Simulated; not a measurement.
Free-standing chains of the atoms of VN, named by their start (strip: triangular double chain, ladder: square double chain); atoms and period are relaxed, and energies count from relaxed bulk VN (Fm-3m, 8.67 Å³/atom, gap on the mesh 0.00 eV).

The calculation used an electronic-structure code, DFT r2SCAN, scalar-relativistic, plane waves, PAW.

Cutoff 500 eV; k points 1×1×17 on the computed 4-atom cell (Γ-centred); Gaussian smearing, width 0.05 eV; collinear spin from starting moments 1.5 0.5 0.5 1.5 μB.

Start (ladder chain):

```
CELL_PARAMETERS angstrom
10.90000 0.00000 0.00000
0.00000 9.30000 0.00000
0.00000 0.00000 3.69744
ATOMIC_POSITIONS crystal
V 0.41096 0.50000 0.00000
N 0.41096 0.50000 0.50000
N 0.58904 0.50000 0.00000
V 0.58904 0.50000 0.50000
```

Question: Relax it.

Answer: The free energy falls by 70 meV/atom.

| Property | Result |
| --- | --- |
| excess energy (eV per host atom) | 1.231 |
| period (Å) | 3.798 |
| gap on the mesh (eV) | 0 |
| size of the moment (μB per cell) | 4.00 |

Relaxed structure:
```xyz
4
Lattice="10.9000 0.0000 0.0000 0.0000 9.3000 0.0000 0.0000 0.0000 3.7981" Properties=species:S:1:pos:R:3 pbc="T T T"
V     4.5696    4.6500    0.0000
N     4.4644    4.6500    1.8991
N     6.4356    4.6500    0.0000
V     6.3304    4.6500    1.8991
```

Moments started parallel, and an antiferromagnetic order may lie lower.

Each run keeps its start's symmetry and one magnetic start, so lower states can exist.

The run took 7.3 min on 2 threads of Intel(R) Xeon(R) Processor @ 2.50GHz (Skylake/Cascade Lake), with other jobs on the host, peak memory 1.5 GiB.